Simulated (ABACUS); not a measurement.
Crystal: ScCuO2.

```
CELL_PARAMETERS angstrom
3.21460 0.00000 0.00000
-1.60730 2.78393 0.00000
0.00000 0.00000 11.38570
ATOMIC_POSITIONS crystal
Cu 0.66667 0.33333 0.75000
Cu 0.33333 0.66667 0.25000
Sc 0.00000 0.00000 0.00000
Sc 0.00000 0.00000 0.50000
O 0.66667 0.33333 0.91072
O 0.33333 0.66667 0.41072
O 0.66667 0.33333 0.58928
O 0.33333 0.66667 0.08928
```

- Program: ABACUS 3.10.1
- Task: single point
- Functional: PBE
- Potentials or basis: PseudoDojo NC SR 0.4.1 PBE standard
- Cutoff: 1252 eV
- Density cutoff: 5007 eV
- Basis: plane waves
- k mesh: 10 × 10 × 3
- Occupations: fermi-dirac, width 0.05 eV
- Spin: no spin polarisation

On this cell: largest force 0.007 eV/Å; band gap on the k mesh 2.35 eV, direct.

The same run follows on a disturbed copy (atoms moved at random, drawn with an rms of 0.05 Å):

```
Cu Sc O
1.0
     3.21460    0.00000    0.00000
    -1.60730    2.78393    0.00000
     0.00000    0.00000   11.38570
Cu Sc O
2 2 4
Cartesian
  1.6262 0.9124 8.5403
  0.0150 1.8783 2.8464
  0.0061 -0.0079 -0.0335
  -0.0074 0.0126 5.6868
  1.6374 0.9225 10.3146
  -0.0035 1.8648 4.6617
  1.6094 0.8984 6.6744
  -0.0291 1.8822 0.9572
```

Task: What changes?

Result: The energy moves by +9.5 meV/atom; largest force 1.266 eV/Å; band gap on the k mesh 2.31 eV, indirect (least direct gap 2.32 eV).

Forces in eV/Å, atoms in the order of the input:
```
Cu  -0.028  0.003 -1.266
Cu  -0.077 -0.024 -0.810
Sc  -0.084  0.141 -0.190
Sc   0.058 -0.169 -0.133
O   -0.210  0.078  0.906
O    0.030 -0.076  0.054
O   -0.044  0.262  0.613
O    0.354 -0.215  0.826
```

Caveats: there are fewer bands than atomic start orbitals, so a level may be missed at k points of high symmetry; an odd mesh through Γ misses points on the zone boundary, where band edges often lie.

Timing: of two timed runs behind this (PBE single point; inputs of 8 atoms), the shorter needed 83 s of wall time and the longer 8 min, on 4 MPI ranks of Intel Xeon 6975P-C (Granite Rapids). Launch command: `OMP_NUM_THREADS=1 mpirun -np 4 abacus > log`. The hosts were shared with other jobs.
